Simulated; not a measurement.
# CSO: band structure with r2SCAN

Crystal: CSO.

```
CELL_PARAMETERS angstrom
2.60072 -3.62786 0.00000
2.60072 3.62786 0.00000
-0.93099 0.00000 4.14162
ATOMIC_POSITIONS crystal
S 0.31168 0.31168 0.99850
O 0.78374 0.78374 0.43643
C 0.58039 0.58039 0.24835
```

The cell comes from a database or a generator and needn't be the stable form of this composition.

- Program: an electronic-structure code
- Task: band structure
- Functional: r2SCAN
- Potentials or basis: all-electron LAPW, scalar-relativistic
- Cutoff: 786 eV (chosen from the basis error)
- Basis error allowed: 0.002 eV/atom
- k mesh: 7 × 7 × 7
- Occupations: fermi-dirac, width 0.05 eV
- Spin: no spin polarisation

```json
{
 "Pressure": "-1.7 GPa",
 "Largest force": "1.686 eV/Å",
 "Band gap on the k mesh": "5.37 eV, indirect (least direct gap 5.45 eV)",
 "Band gap along the path": "5.37 eV, indirect (least direct gap 5.44 eV)"
}
```

Forces on the atoms (eV/Å):
```
S    0.143  0.000  0.124
O   -1.275  0.000 -1.102
C    1.132  0.000  0.979
```

Stress tensor (GPa, compression positive):
```
-2.56  0.00 -2.26
 0.00 -0.43  0.00
-2.26  0.00 -2.18
```

Levels at the corners of the path, in eV from the valence-band top:
| point | band 12 | band 13 | band 14 | band 15 | band 16 | band 17 |
| --- | --- | --- | --- | --- | --- | --- |
| Γ | -4.15 | -0.15 | -0.05 | 5.41 | 5.43 | 6.24 |
| Y | -4.38 | -0.31 | -0.28 | 5.78 | 5.94 | 7.92 |
| F | -4.47 | -0.44 | -0.42 | 6.03 | 6.18 | 8.28 |
| H | -4.25 | -0.19 | -0.11 | 5.58 | 5.70 | 7.71 |
| Z | -4.25 | -0.48 | 0.00 | 5.67 | 6.13 | 8.62 |
| I | -4.45 | -0.51 | -0.44 | 6.08 | 6.24 | 8.34 |
| F1 | -4.47 | -0.44 | -0.42 | 6.03 | 6.18 | 8.28 |

It took 2.8 min on 2 threads of Arm Neoverse V2, with other jobs on the host, peak memory 4 GiB.

Caveat: forces of over 1 eV/Å show positions far from the minimum, so gaps and moduli don't describe the material at rest. r2SCAN opens gaps a little over a GGA but as a rule still falls short of measured ones.
